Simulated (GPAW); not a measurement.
# FeAs2 (Lollingite) (Pnnm) in GPAW: a series of runs

The runs below take FeAs2 (Lollingite) through hyperfine couplings, with revPBE, LDA, PBEsol.

Everything below comes from runs of GPAW 26.7.0. Logs are shortened: lines on timing, memory, paths and dates and some standing lists are left out, and cuts for length are marked. The log counts tension as positive stress, the text compression.

## (1) The crystal as given

It takes space group Pnnm (No. 58, orthorhombic). The conventional cell has a = 5.301 Å, b = 5.986 Å, c = 2.882 Å, α = 90.00°, β = 90.00°, γ = 90.00°. Around As (site symmetry m) lie 3 Fe at 2.36 to 2.39 Å and 1 As at 2.49 Å. Fe (site symmetry 2/m) has 6 As at 2.36 to 2.39 Å as nearest neighbours.

## (2) Hyperfine couplings, revPBE, collinear spin, ferromagnetic start

Contents of run.py:

```python
import numpy as np
from ase import Atoms
from ase.dft.bandgap import bandgap
from ase.io import write
from ase.units import GPa
from gpaw import GPAW, PW
from gpaw.hyperfine import hyperfine_parameters

atoms = Atoms(['As', 'As', 'As', 'As', 'Fe', 'Fe'],
              cell=[[5.3012, 0.0, 0.0],
                    [0.0, 5.9858, 0.0],
                    [0.0, 0.0, 2.8822]],
              scaled_positions=[[0.3237, 0.8624, 0.5],
                                [0.6763, 0.1376, 0.5],
                                [0.8237, 0.6376, 0.0],
                                [0.1763, 0.3624, 0.0],
                                [0.5, 0.5, 0.5],
                                [0.0, 0.0, 0.0]],
              pbc=True)
atoms.set_initial_magnetic_moments([0.0, 0.0, 0.0, 0.0, 3.0, 3.0])

calc = GPAW(mode=PW(600),
            xc='revPBE',
            kpts={'size': (5, 5, 9), 'gamma': True},
            occupations={'name': 'fermi-dirac', 'width': 0.05},
            nbands=36,
            convergence={'density': 1e-05, 'energy': 1e-05},
            maxiter=150,
            txt='gpaw.txt')
atoms.calc = calc
energy = atoms.get_potential_energy()
forces = atoms.get_forces()
stress = atoms.get_stress()
calc.write('gs.gpw')
write('result.traj', atoms)
print(f'Energy: {energy:.6f} eV')
print('Forces (eV/A):')
print(forces.round(4))
print('Stress (GPa):', (stress / GPa).round(3))
print('Moments:', calc.get_magnetic_moments().round(3))
print('Fermi level:', round(calc.get_fermi_level(), 4), 'eV')
print(f'Gap: {bandgap(calc)[0]:.4f} eV, direct: {bandgap(calc, direct=True)[0]:.4f} eV')

mu_N = 3.15245125e-8  # eV/T
for core in (True, False):
    A = hyperfine_parameters(calc, exclude_core=not core)
    for a, A_vv in zip(atoms, A):
        iso = np.trace(A_vv) / 3
        dip = np.linalg.eigvalsh(A_vv - iso * np.eye(3))
        print('with core' if core else 'valence', a.symbol, f'contact field {iso / (2 * mu_N):.3f} T, dipolar',
              *(dip / (2 * mu_N)).round(3), 'T')
```

Potentials or basis: the program's PAW data sets (release 1.2.1) made for this functional, pw.

The run is started by

```console
> OMP_NUM_THREADS=1 python run.py
```

gpaw.txt:

```text
__  _  _
 | _ |_)|_||  |
 |__||  | ||/\| - 26.7.0

Input parameters:
  mode=PW(ecut=600.0),
  convergence={'density': 1e-05, 'energy': 1e-05},
  kpts=MonkhorstPack(size=(5, 5, 9), gamma=True),
  maxiter=150,
  nbands=36,
  occupations=Occupations(name='fermi-dirac', width=0.05),
  xc=XC(name='revPBE')

Diagonalizing LCAO Hamiltonian
Converting LCAO to pw mode
     .------------.
    /|            |
   / |            |
  /  |   As       |
 *   .---Fe-------.
 |  /     As  As /
 | /            /
 |/  As        /
 Fe-----------*

Atoms  # Å, Bohr magnetons
|   | symbol |        x |        y |        z |    initial magnetic moments |
|---|--------|----------|----------|----------|-----------------------------|
| 0 |     As | 1.715998 | 5.162154 | 1.441100 | ( 0.0000,  0.0000,  0.0000) |
| 1 |     As | 3.585202 | 0.823646 | 1.441100 | ( 0.0000,  0.0000,  0.0000) |
| 2 |     As | 4.366598 | 3.816546 | 0.000000 | ( 0.0000,  0.0000,  0.0000) |
| 3 |     As | 0.934602 | 2.169254 | 0.000000 | ( 0.0000,  0.0000,  0.0000) |
| 4 |     Fe | 2.650600 | 2.992900 | 1.441100 | ( 0.0000,  0.0000,  3.0000) |
| 5 |     Fe | 0.000000 | 0.000000 | 0.000000 | ( 0.0000,  0.0000,  3.0000) |

Unit cell  # Å
| periodic |        x |        y |        z |  lengths |    angles |
|----------|----------|----------|----------|----------|-----------|
|      yes | 5.301200 | 0.000000 | 0.000000 | 5.301200 | 90.000000 |
|      yes | 0.000000 | 5.985800 | 0.000000 | 5.985800 | 90.000000 |
|      yes | 0.000000 | 0.000000 | 2.882200 | 2.882200 | 90.000000 |

Number of symmetries: 4
Symmetry operations  # r_c * U_cc + t_c -> r_c
|   | kind |            matrix            |
|---|------|------------------------------|
| 0 |  E   |  1, 0, 0,  0, 1, 0,  0, 0, 1 |
| 1 |  σ   |  1, 0, 0,  0, 1, 0,  0, 0,-1 |
| 2 |  C2  | -1, 0, 0,  0,-1, 0,  0, 0, 1 |
| 3 |  i   | -1, 0, 0,  0,-1, 0,  0, 0,-1 |

BZ-sampling:
  Number of BZ points: 225
  Number of IBZ points: 65

  Monkhorst-Pack size: [5, 5, 9]
  Monkhorst-Pack shift: [0, 0, 0]

K-points  # in reciprocal-cell coordinates
|     |                                coordinates |     weight |
|-----|--------------------------------------------|------------|
|   0 | (  0.00000000,   0.00000000,   0.00000000) | 0.00444444 |
|   1 | (  0.00000000,   0.00000000,   0.11111111) | 0.00888889 |
|   2 | (  0.00000000,   0.00000000,   0.22222222) | 0.00888889 |
|   3 | (  0.00000000,   0.00000000,   0.33333333) | 0.00888889 |
|   4 | (  0.00000000,   0.00000000,   0.44444444) | 0.00888889 |
|   5 | (  0.00000000,   0.20000000,   0.00000000) | 0.00888889 |
|   6 | (  0.00000000,   0.20000000,   0.11111111) | 0.01777778 |
|   7 | (  0.00000000,   0.20000000,   0.22222222) | 0.01777778 |
|   8 | (  0.00000000,   0.20000000,   0.33333333) | 0.01777778 |
|   9 | (  0.00000000,   0.20000000,   0.44444444) | 0.01777778 |
| ... |                                            |            |
|  64 | (  0.40000000,   0.40000000,   0.44444444) | 0.01777778 |

Plane wave coefficients: 3070
Cutoff: 600.0 eV

Spin-components: 2 (collinear spins)
Bands:           36
Projectors:      32
Spin-degeneracy: 1
Datatype:        complex128

Parallelization:
  kpt:    1
  domain: 1
  band:   1

Density:
  Valence electrons: 36.0
  Components: 2
  Grid points: [30 35 18]
  Charge: 0.0  # |e|

Potential:
  Grid points: [30 35 18]

species:
  As:
    name:    Arsenic
    Z:       33.0
    valence: 5
    core:    28
    charge:  0.0  # [|e|]
    compensation charges:
      type: gauss
      rc: 0.33  # [Å]
      lmax: 2
    cutoffs:
      filter: 1.87  # [Å]
      core: 2.96  # [Å]
    projectors
    | kind |    occ | energy [eV] | rcut [Å] |
    |------|--------|-------------|----------|
    |   4s |  2.000 |     -14.425 |    1.058 |
    |   4p |  3.000 |      -5.155 |    1.058 |
    |    s |        |      12.786 |    1.058 |
    |    p |        |      22.056 |    1.058 |
    |    d |        |       0.000 |    1.058 |

    Using partial waves for As as LCAO basis

  Fe:
    name:    Iron
    Z:       26.0
    valence: 8
    core:    18
    charge:  0.0  # [|e|]
    compensation charges:
      type: gauss
      rc: 0.33  # [Å]
      lmax: 2
    cutoffs:
      filter: 2.06  # [Å]
      core: 2.67  # [Å]
    projectors
    | kind |    occ | energy [eV] | rcut [Å] |
    |------|--------|-------------|----------|
    |   4s |  2.000 |      -5.229 |    1.164 |
    |   4p |  0.000 |      -1.300 |    1.058 |
    |   3d |  6.000 |      -7.449 |    1.058 |
    |    s |        |      21.982 |    1.164 |
    |    p |        |      25.911 |    1.058 |
    |    d |        |      19.763 |    1.058 |

    Using partial waves for Fe as LCAO basis

Reference energy: -315276.309758  # eV

eigensolver:
  PPCG
  Converge bands: occupied
  niter=2

density mixing:
  MSR1-Mixer
  Pratt-step length: 0.05
  Maximum mixing coefficient: 0.75
  Old densities: 10
  SVD Regularization: 0.005
  Good broyden scale: 1.0
  Trust region scale: 1.0
  Backstep threshold: 4.0
  History deletion threshold: 6.0
  Fourier metric: weight=20.0, sigma=0.015

occupation numbers:
  Fermi-Dirac:
    width: 0.0500  # eV

poisson solver:
  ecut: 4800.0  # eV

xc functional:
  name: revPBE with 2 nearest neighbor stencil

convergence criteria:
- Maximum integral of absolute [dens]ity change: 1e-05 electrons / valence electron
- Maximum [total energy] change in last 3 cyles: 1e-05 eV / valence electron
- Maximum integral of absolute [eigenst]ate change: 4e-08 eV^2 / valence electron
maximum number of iterations: 150

SCF iterations
|iter     | |      energy | eigst |  dens |  magmom |
|---------|-|-------------|-------|-------|---------|
|iter:   1| |  -36.471025 | +0.33 |       |  +6.0078|
|iter:   2| |  -35.324553 | -1.58 | -0.59 |  +5.8029|
|iter:   3| |  -35.047771 | -2.23 | -0.71 |  +5.1372|
|iter:   4| |  -35.283214 | -2.51 | -0.87 |  +3.8035|
|iter:   5| |  -35.695550 | -2.42 | -1.15 |  +2.2215|
|iter:   6| |  -36.197711 | -2.32 | -1.28 |  +2.0468|
|iter:   7| |  -35.762639 | -2.31 | -1.07 |  +1.2692|
|iter:   8| |  -36.088420 | -2.38 | -1.31 |  +0.6183|
|iter:   9| |  -35.867069 | -2.63 | -1.18 |  +0.6694|
|iter:  10| |  -35.969863 | -2.42 | -1.58 |  -0.5582|
|iter:  11| |  -35.944489 | -2.79 | -1.56 |  +0.4518|
|iter:  12| |  -35.985504 | -3.18 | -1.80 |  +0.0750|
|iter:  13| |  -35.987165 | -4.56 | -2.34 |  +0.1083|
|iter:  14| |  -35.988943 | -4.57 | -2.36 |  +0.1056|
|iter:  15| |  -35.991837 | -4.00 | -2.34 |  +0.0028|
|iter:  16| |  -35.990030 | -4.31 | -2.41 |  -0.0435|
|iter:  17| |  -35.990484 | -4.87 | -2.70 |  +0.0091|
|iter:  18| |  -35.990483 | -5.99 | -3.12 |  -0.0014|
|iter:  19| |  -35.990492c| -6.88 | -3.61 |  -0.0013|
|iter:  20| |  -35.990495c| -7.39 | -3.95 |  -0.0001|
|iter:  21| |  -35.990496c| -7.58c| -4.46 |  +0.0001|
|iter:  22| |  -35.990496c| -7.56c| -4.78 |  +0.0000|
|iter:  23| |  -35.990496c| -8.01c| -5.12c|  +0.0000|

Converged in 23 steps
Energy contributions relative to reference atoms: (reference = -315276.309758)

Energy contributions:
  Kinetic:          53.044206
  Coulomb:         -46.496989
  Zero:              0.145938
  External:          0.000000
  Xc:              -42.682519
  Entropy:          -0.002264
  Spinorbit:         0.000000
  ----------------------------
  Free energy:     -35.991628
  Extrapolated:    -35.990496

dipole moment: (-12.905013, -14.571573, -26.076039)  # |e|*Ang

Total magnetic moment: (0.000000, 0.000000, 0.000004)

Local magnetic moments
|        x |        y |         z |
|----------|----------|-----------|
| 0.000000 | 0.000000 |  0.000002 |  # As   0
| 0.000000 | 0.000000 |  0.000002 |  # As   1
| 0.000000 | 0.000000 | -0.000002 |  # As   2
| 0.000000 | 0.000000 | -0.000002 |  # As   3
| 0.000000 | 0.000000 |  0.000006 |  # Fe   4
| 0.000000 | 0.000000 | -0.000009 |  # Fe   5

Fermi level: 9.210
Eigenvalues  # (at kpt = [0.000, 0.000, 0.000])
| band index |      eig [eV] | occ [0-1] |      eig [eV] | occ [0-1] |
|------------|---------------|-----------|---------------|-----------|
|          0 |        -5.314 |     1.000 |        -5.314 |     1.000 |
|        ... |               |           |               |           |
|         10 |         7.467 |     1.000 |         7.467 |     1.000 |
|         11 |         7.836 |     1.000 |         7.836 |     1.000 |
|         12 |         7.986 |     1.000 |         7.986 |     1.000 |
|         13 |         8.003 |     1.000 |         8.003 |     1.000 |
|         14 |         8.478 |     1.000 |         8.478 |     1.000 |
|         15 |         8.848 |     0.999 |         8.848 |     0.999 |
[... 8 lines left out ...]
|         24 |        15.404 |     0.000 |        15.404 |     0.000 |
|         25 |        15.519 |     0.000 |        15.519 |     0.000 |
|        ... |               |           |               |           |
|         35 |        22.091 |     0.000 |        22.182 |     0.000 |

Gap: 0.320 eV
Transition (v -> c):
  (s=0, k=12, n=17, [0.00, 0.40, 0.22]) -> (s=1, k=3, n=18, [0.00, 0.00, 0.33])
Direct/indirect transitions are different
Direct gap: 0.523 eV
Transition at: (s=1, k=8, n=17, [0.00, 0.20, 0.33])

Forces  # eV/Ang
|        x |        y |       z |
|----------|----------|---------|
| -0.13786 | -0.13247 | 0.00000 |  # As   0
|  0.13786 |  0.13247 | 0.00000 |  # As   1
| -0.13795 |  0.13240 | 0.00000 |  # As   2
|  0.13795 | -0.13240 | 0.00000 |  # As   3
|  0.00000 |  0.00000 | 0.00000 |  # Fe   4
|  0.00000 |  0.00000 | 0.00000 |  # Fe   5

Stress tensor  # eV/Ang^3
|         x |         y |         z |
|-----------|-----------|-----------|
| -0.022777 | -0.000000 |  0.000000 |
| -0.000000 | -0.023460 |  0.000000 |
|  0.000000 |  0.000000 | -0.017881 |

# Writing to gs.gpw (mode='')
```

Wall time 10 min (1 thread of Arm Neoverse V1, shared host); peak memory 0.46 GiB.

Results:

* Free energy: -35.9916 eV
* Pressure: 3.4 GPa
* Largest force: 0.191 eV/Å
* Band gap on the k mesh: 0.32 eV, indirect (least direct gap 0.52 eV)
* Net moment: 0.00 μB per cell

Forces on the atoms (eV/Å):
```
As  -0.138 -0.132  0.000
As   0.138  0.132  0.000
As  -0.138  0.132  0.000
As   0.138 -0.132  0.000
Fe   0.000  0.000  0.000
Fe   0.000  0.000  0.000
```

Stress tensor (GPa, compression positive):
```
3.65 0.00 0.00
0.00 3.76 0.00
0.00 0.00 2.86
```

Caveat: the dipolar part lacks the spin inside other atoms' spheres; the starting moments collapsed, and a magnetic state may lie lower; an odd mesh through Γ misses points on the zone boundary, where band edges often lie. A hybrid or GW would open this gap; revPBE tends to underestimate it.

## (3) Hyperfine couplings, LDA, collinear spin, ferromagnetic start

Contents of run.py:

```python
import numpy as np
from ase.dft.bandgap import bandgap
from ase.io import write
from ase.spacegroup import crystal
from ase.units import Bohr, GPa
from gpaw import GPAW, PW
from gpaw.elf import elf_from_dft_calculation
from gpaw.hyperfine import hyperfine_parameters

# As 4g
# Fe 2a
atoms = crystal(['As', 'Fe'],
                basis=[[0.3237, 0.8624, 0.5],
                       [0.5, 0.5, 0.5]],
                spacegroup=58, setting=1,  # Pnnm
                cellpar=[5.3012, 5.9858, 2.8822, 90.0, 90.0, 90.0],
                primitive_cell=True)
atoms.set_initial_magnetic_moments([0.0, 0.0, 0.0, 0.0, 3.0, 3.0])

calc = GPAW(mode=PW(600),
            xc='LDA',
            kpts={'size': (5, 5, 9), 'gamma': True},
            occupations={'name': 'fermi-dirac', 'width': 0.05},
            nbands=36,
            convergence={'density': 1e-05, 'energy': 1e-05},
            maxiter=150,
            txt='gpaw.txt')
atoms.calc = calc
energy = atoms.get_potential_energy()
forces = atoms.get_forces()
stress = atoms.get_stress()
calc.write('gs.gpw')
write('result.traj', atoms)
print(f'Energy: {energy:.6f} eV')
print('Forces (eV/A):')
print(forces.round(4))
print('Stress (GPa):', (stress / GPa).round(3))
print('Moments:', calc.get_magnetic_moments().round(3))
print('Fermi level:', round(calc.get_fermi_level(), 4), 'eV')
print(f'Gap: {bandgap(calc)[0]:.4f} eV, direct: {bandgap(calc, direct=True)[0]:.4f} eV')

mu_N = 3.15245125e-8  # eV/T
for core in (True, False):
    A = hyperfine_parameters(calc, exclude_core=not core)
    for a, A_vv in zip(atoms, A):
        iso = np.trace(A_vv) / 3
        dip = np.linalg.eigvalsh(A_vv - iso * np.eye(3))
        print('with core' if core else 'valence', a.symbol, f'contact field {iso / (2 * mu_N):.3f} T, dipolar',
              *(dip / (2 * mu_N)).round(3), 'T')

# fields on the real-space grid
write('density.cube', atoms, data=calc.get_pseudo_density() * Bohr**3)
write('potential.cube', atoms, data=calc.get_electrostatic_potential())
write('spin.cube', atoms, data=(calc.get_pseudo_density(spin=0) - calc.get_pseudo_density(spin=1)) * Bohr**3)
write('elf.cube', atoms, data=elf_from_dft_calculation(calc).data)
```

Potentials or basis: the program's PAW data sets (release 1.2.1) made for this functional, pw.

The run is started by

```console
> OMP_NUM_THREADS=1 python run.py
```

gpaw.txt:

```text
__  _  _
 | _ |_)|_||  |
 |__||  | ||/\| - 26.7.0

Input parameters:
  mode=PW(ecut=600.0),
  convergence={'density': 1e-05, 'energy': 1e-05},
  kpts=MonkhorstPack(size=(5, 5, 9), gamma=True),
  maxiter=150,
  nbands=36,
  occupations=Occupations(name='fermi-dirac', width=0.05),
  xc=XC(name='LDA')

Diagonalizing LCAO Hamiltonian
Converting LCAO to pw mode
     .------------.
    /|            |
   / |            |
  /  |   As       |
 *   .---Fe-------.
 |  /     As  As /
 | /            /
 |/  As        /
 Fe-----------*

Atoms  # Å, Bohr magnetons
|   | symbol |        x |        y |        z |    initial magnetic moments |
|---|--------|----------|----------|----------|-----------------------------|
| 0 |     As | 1.715998 | 5.162154 | 1.441100 | ( 0.0000,  0.0000,  0.0000) |
| 1 |     As | 3.585202 | 0.823646 | 1.441100 | ( 0.0000,  0.0000,  0.0000) |
| 2 |     As | 0.934602 | 2.169254 | 0.000000 | ( 0.0000,  0.0000,  0.0000) |
| 3 |     As | 4.366598 | 3.816546 | 0.000000 | ( 0.0000,  0.0000,  0.0000) |
| 4 |     Fe | 2.650600 | 2.992900 | 1.441100 | ( 0.0000,  0.0000,  3.0000) |
| 5 |     Fe | 0.000000 | 0.000000 | 0.000000 | ( 0.0000,  0.0000,  3.0000) |

Unit cell  # Å
| periodic |        x |        y |        z |  lengths |    angles |
|----------|----------|----------|----------|----------|-----------|
|      yes | 5.301200 | 0.000000 | 0.000000 | 5.301200 | 90.000000 |
|      yes | 0.000000 | 5.985800 | 0.000000 | 5.985800 | 90.000000 |
[... 174 lines left out ...]
  Xc:              -50.013041
  Entropy:          -0.004073
  Spinorbit:         0.000000
  ----------------------------
  Free energy:     -44.105918
  Extrapolated:    -44.103881

dipole moment: (-13.021505, -14.703109, -26.250725)  # |e|*Ang

Total magnetic moment: (0.000000, 0.000000, -0.000049)

Local magnetic moments
|        x |        y |         z |
|----------|----------|-----------|
| 0.000000 | 0.000000 | -0.000006 |  # As   0
| 0.000000 | 0.000000 | -0.000006 |  # As   1
| 0.000000 | 0.000000 | -0.000002 |  # As   2
| 0.000000 | 0.000000 | -0.000002 |  # As   3
| 0.000000 | 0.000000 |  0.000003 |  # Fe   4
| 0.000000 | 0.000000 | -0.000003 |  # Fe   5

Fermi level: 8.779
Eigenvalues  # (at kpt = [0.000, 0.000, 0.000])
| band index |      eig [eV] | occ [0-1] |      eig [eV] | occ [0-1] |
|------------|---------------|-----------|---------------|-----------|
|          0 |        -5.750 |     1.000 |        -5.750 |     1.000 |
|        ... |               |           |               |           |
|         10 |         6.981 |     1.000 |         6.981 |     1.000 |
|         11 |         7.369 |     1.000 |         7.369 |     1.000 |
|         12 |         7.536 |     1.000 |         7.536 |     1.000 |
|         13 |         7.553 |     1.000 |         7.553 |     1.000 |
|         14 |         8.070 |     1.000 |         8.070 |     1.000 |
|         15 |         8.421 |     0.999 |         8.421 |     0.999 |
[... 8 lines left out ...]
|         24 |        15.015 |     0.000 |        15.015 |     0.000 |
|         25 |        15.028 |     0.000 |        15.028 |     0.000 |
|        ... |               |           |               |           |
|         35 |        20.119 |     0.000 |        20.739 |     0.000 |

Gap: 0.252 eV
Transition (v -> c):
  (s=1, k=12, n=17, [0.00, 0.40, 0.22]) -> (s=1, k=3, n=18, [0.00, 0.00, 0.33])
Direct/indirect transitions are different
Direct gap: 0.478 eV
Transition at: (s=1, k=8, n=17, [0.00, 0.20, 0.33])

Forces  # eV/Ang
|        x |        y |       z |
|----------|----------|---------|
| -0.35969 | -0.16452 | 0.00000 |  # As   0
|  0.35969 |  0.16452 | 0.00000 |  # As   1
|  0.35964 | -0.16457 | 0.00000 |  # As   2
| -0.35964 |  0.16457 | 0.00000 |  # As   3
|  0.00000 |  0.00000 | 0.00000 |  # Fe   4
|  0.00000 |  0.00000 | 0.00000 |  # Fe   5

Stress tensor  # eV/Ang^3
|         x |         y |        z |
|-----------|-----------|----------|
|  0.058093 | -0.000000 | 0.000000 |
| -0.000000 |  0.057331 | 0.000000 |
|  0.000000 |  0.000000 | 0.049663 |

# Writing to gs.gpw (mode='')
```

stdout:

```text
Energy: -44.103881 eV
Forces (eV/A):
[[-0.3597 -0.1645  0.    ]
 [ 0.3597  0.1645  0.    ]
 [ 0.3596 -0.1646  0.    ]
 [-0.3596  0.1646  0.    ]
 [ 0.      0.      0.    ]
 [ 0.      0.      0.    ]]
Stress (GPa): [ 9.307  9.185  7.957  0.     0.    -0.   ]
Moments: [-0. -0. -0. -0.  0. -0.]
Fermi level: 8.7788 eV
Gap: 0.2518 eV, direct: 0.4778 eV
with core As contact field -0.001 T, dipolar -0.0 0.0 0.0 T
with core As contact field -0.001 T, dipolar -0.0 0.0 0.0 T
with core As contact field -0.001 T, dipolar -0.0 0.0 0.0 T
with core As contact field -0.001 T, dipolar -0.0 0.0 0.0 T
with core Fe contact field 0.001 T, dipolar -0.0 -0.0 0.001 T
with core Fe contact field 0.000 T, dipolar -0.001 0.0 0.001 T
valence As contact field -0.001 T, dipolar -0.0 0.0 0.0 T
valence As contact field -0.001 T, dipolar -0.0 0.0 0.0 T
valence As contact field -0.001 T, dipolar -0.0 0.0 0.0 T
valence As contact field -0.001 T, dipolar -0.0 0.0 0.0 T
valence Fe contact field 0.001 T, dipolar -0.0 -0.0 0.001 T
valence Fe contact field 0.000 T, dipolar -0.001 0.0 0.001 T
```

It took 9 min on 1 thread of Arm Neoverse V1, shared host; peak memory 0.46 GiB.

What came out:

* Free energy: -44.1059 eV
* Pressure: -8.8 GPa
* Largest force: 0.396 eV/Å
* Band gap on the k mesh: 0.25 eV, indirect (least direct gap 0.48 eV)
* Net moment: 0.00 μB per cell

Forces in eV/Å, atoms in the order of the input:
```
As  -0.360 -0.165  0.000
As   0.360  0.165  0.000
As   0.360 -0.165  0.000
As  -0.360  0.165  0.000
Fe   0.000  0.000  0.000
Fe   0.000  0.000  0.000
```

Stress tensor (GPa, compression positive):
```
-9.31  0.00  0.00
 0.00 -9.19  0.00
 0.00  0.00 -7.96
```

Caveat: the dipolar part lacks the spin inside other atoms' spheres; the starting moments collapsed, and a magnetic state may lie lower; an odd mesh through Γ misses points on the zone boundary, where band edges often lie.

(Part 1 of 2 ends here.)
